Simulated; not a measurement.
# Choice of functional: GaSb

```xyz
2
Lattice="0.0000 3.0590 3.0590 3.0590 0.0000 3.0590 3.0590 3.0590 0.0000" Properties=species:S:1:pos:R:3 pbc="T T T"
Ga    0.0000    0.0000    0.0000
Sb    4.5885    4.5885    4.5885
```

Atom numbers follow the list: Ga1, Sb2.

Conventional cell: a = 6.118 Å, b = 6.118 Å, c = 6.118 Å, α = 90.00°, β = 90.00°, γ = 90.00°. Ga (atom 1) has 4 Sb at 2.65 Å as nearest neighbours. Around Sb (atom 2) lie 4 Ga at 2.65 Å.

The cell is COD entry 9008847, as deposited and not checked against the literature; nothing was relaxed. It differs from other determinations.

No spin–orbit coupling, which matters for the heavy atoms here.

One fixed cell is solved with several functionals by LAPW (all electrons), scalar-relativistically. A positive pressure means that the functional wants a larger cell.

Sampling and basis: a Γ-centred 12×12×12 k mesh, Fermi–Dirac smearing of 0.08 eV, basis error target 1 meV/atom, no spin polarisation.

Gaps under 0.4 eV may close at points that the mesh misses.

(1) Order the settings by the pressure that they give at this fixed cell, lowest first.
A. LDA
B. PBEsol
C. r²SCAN
D. PBE

Results:

(1) A (-1.72 GPa), B (-0.16 GPa), C (0.39 GPa), D (2.34 GPa).

Run times: 4 timed runs behind this (inputs of 2 atoms) took 41 to 63 s of wall time each, on one thread of Arm Neoverse V1 or Arm Neoverse V2. Launch command: `dft run input.yaml --threads 1 --pin off --max-ram 2048MiB --backend cpu --events-out ev --progress --plain --runs-dir out`. The hosts were shared, so the times are rough. The program was a development build.
